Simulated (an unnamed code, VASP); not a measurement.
EuS in VASP and in the unnamed code

```
CELL_PARAMETERS angstrom
0.00000 2.97850 2.97850
2.97850 0.00000 2.97850
2.97850 2.97850 0.00000
ATOMIC_POSITIONS crystal
Eu 0.00000 0.00000 0.00000
S 0.50000 0.50000 0.50000
```

Alike in both runs: task band structure; functional revPBE; k mesh 8 × 8 × 8; occupations fermi-dirac, width 0.05 eV; collinear spin, ferromagnetic start.

```csv
,VASP,unnamed code
version,VASP 6.6.1,unnamed code
potentials or method,"VASP PAW PBE potentials, release 64 (Eu, S)",unnamed-code PAW
plane-wave cutoff (eV),520,420
valence electrons in the cell,23,23
```

The unnamed code gave:

- gap on the k mesh at the Fermi level (eV): none
- pressure (GPa): -0.8
- net moment per atom (μB): 3.49
- size of the moment on the site where the two differ most (μB): 6.77

**Question.** What did VASP give for the same quantities?

**Answer.** gap on the k mesh at the Fermi level (eV): none; pressure (GPa): -1.0; net moment per atom (μB): 3.49; size of the moment on the site where the two differ most (μB): 6.59.

Site moments also hang on the region over which each program counts them. A gap of «none» marks a metal or a gap that the smearing closes. With one functional, cell and mesh, what is left measures potentials, basis and numerics.

Caveats: spin-orbit coupling is left out, which moves the levels of the heavy elements; a cell with one magnetic atom can't hold antiferromagnetic order, which such compounds often take; without U or exact exchange the f levels are misplaced, which can close gaps and shift moments and volumes; the PAW data sets were made with another functional, which shifts forces and pressure a little (VASP); the PAW data sets come from PBE, with cores solved anew for the run's functional, which leaves a small shift of forces and pressure (unnamed code). The state reached can hang on the start; a lower one may exist.

Run times:

- unnamed code: 4.4 s of wall time on 2 threads of an Intel Xeon Platinum 8488C (Sapphire Rapids), started by `dft run input.yaml --threads 2 --pin off --max-ram 5632MiB --backend cpu --events-out ev --progress --plain --runs-dir out`.

Each time is that of a single run on a host shared with other jobs, which can slow it. A time includes anything else that the run computed. The unnamed code was a development build. These times show the scale of the cost.
